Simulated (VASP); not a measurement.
Here is a VASP 6.6.1 calculation.

INCAR

```
  ALGO = Fast
  DIPOL = 0.5 0.5 0.485
  EDIFF = 1E-7
  ENCUT = 520
  GGA = PE
  IDIPOL = 3
  ISIF = 2
  ISMEAR = 0
  LASPH = T
  LCHARG = T
  LDIPOL = T
  LELF = T
  LREAL = F
  LVACPOTAV = T
  LVHAR = T
  LWAVE = F
  NBANDS = 33
  NELM = 100
  PREC = Accurate
  SIGMA = 0.1
```

File KPOINTS:

```
k-points
0
Gamma
  8 8 1
```

Contents of POSCAR:

```
SrAl4
1.0
    4.4588940814      0.0000000000      0.0000000000
    0.0000000000      4.4588940814      0.0000000000
    0.0000000000      0.0000000000     24.7517104252
Al Sr
8 2
Direct
    0.5000000000      0.0000000000      0.3030093626
    0.0000000000      0.5000000000      0.3030093626
    0.0000000000      0.0000000000      0.3638481853
    0.0000000000      0.0000000000      0.4695805887
    0.0000000000      0.5000000000      0.5304194113
    0.5000000000      0.0000000000      0.5304194113
    0.5000000000      0.5000000000      0.5912582340
    0.5000000000      0.5000000000      0.6969906374
    0.5000000000      0.5000000000      0.4167143870
    0.0000000000      0.0000000000      0.6441244357
```

Potentials or basis: VASP PAW PBE potentials, release 64 (Al, Sr_sv).

Launch:

```sh
$ cat potpaw_PBE.64/Al/POTCAR potpaw_PBE.64/Sr_sv/POTCAR > POTCAR
$ mpirun -np 1 vasp_std > vasp.out
```

Question: Predict the band gap on the k mesh.

Answer: None (metal or under the smearing width).

Question: Predict the work function of the upper face.

Answer: 4.55 eV.

Question: Predict the largest force.

Answer: 0.342 eV/Å.

Question: Estimate the work function of the lower face.

Answer: 4.56 eV.

Forces in eV/Å, atoms in the order of the input:
```
Al   0.000  0.000 -0.138
Al   0.000  0.000 -0.138
Al   0.000  0.000 -0.089
Al   0.000  0.000 -0.035
Al   0.000  0.000 -0.087
Al   0.000  0.000 -0.087
Al   0.000  0.000  0.109
Al   0.000  0.000  0.342
Sr   0.000  0.000  0.190
Sr   0.000  0.000 -0.068
```

Caveat: the cell was measured hot, at 800 K.

The PBE single point behind this (10 atoms in its input) needed 12 min of wall time on one MPI rank of Intel Xeon 6975P-C (Granite Rapids). The host was shared with other jobs, which can slow a run.
